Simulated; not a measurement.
## MnS under changes of volume

One of the cells (17.667 Å³/atom); the others are scaled copies at fixed shape and fractional positions:

```xyz
2
Lattice="0.0000 2.6045 2.6045 2.6045 0.0000 2.6045 2.6045 2.6045 0.0000" Properties=species:S:1:pos:R:3 pbc="T T T"
Mn    0.0000    0.0000    0.0000
S     2.6045    2.6045    2.6045
```

| Item | Value |
| --- | --- |
| Program | unnamed code |
| Functional | r2SCAN |
| Potentials or basis | all-electron LAPW, scalar-relativistic |
| Cutoff | 217 eV (chosen from the basis error) |
| Basis error allowed | 0.001 eV/atom |
| k mesh | 9 × 9 × 9 |
| Occupations | fermi-dirac, width 0.05 eV |
| Spin | collinear spin, ferromagnetic start |
| Starting moments | [4.0, 0.0] μB |

| volume (Å³/atom) | energy over the lowest point (meV/atom) | pressure (GPa) | moment (μB per cell) |
| --- | --- | --- | --- |
| 16.607 | 18.89 | 5.1 | 4.88 |
| 16.961 | 9.51 | 3.5 | 4.92 |
| 17.314 | ? | ? | ? |
| 17.667 | 0.00 | 0.5 | 4.98 |
| 18.021 | 0.62 | -1.1 | 4.99 |
| 18.374 | 4.61 | -2.6 | 4.99 |
| 18.727 | 11.71 | -3.9 | 5.00 |

Problem. What does the run at 17.314 Å³/atom give?

Solution. Energy over the lowest point 3.12 meV/atom; pressure 2.0 GPa; moment 4.96 μB per cell.

Worked out: A Birch-Murnaghan fit of order 3 (a polynomial in V^(-2/3)) to the other rows has its minimum at 17.80 Å³/atom with B0 = V·E''(V) = 78 GPa (rough, since the energies scatter). It gives 3.10 meV/atom at 17.314 Å³/atom, against the run's 3.12, and -dE/dV = 2.1 GPa, against 2.0. A parabola through the other rows of the moment, of slope 0.0777 μB per Å³/atom there, gives 4.95 μB, against the run's 4.96.

Energies are extrapolated to zero smearing.

Caveats: a cell with one magnetic atom can't hold antiferromagnetic order, which such compounds often take.

Time and hardware: 7 timed runs behind this (r2SCAN single point; inputs of 2 atoms) took 13 to 16 s of wall time each (median 15 s), on 2 threads of Intel Xeon Platinum 8488C (Sapphire Rapids). Launch command: `dft run input.yaml --threads 2 --pin off --max-ram 6144MiB --backend cpu --events-out ev --progress --plain --runs-dir out`. The hosts were shared, and the program was a development build.
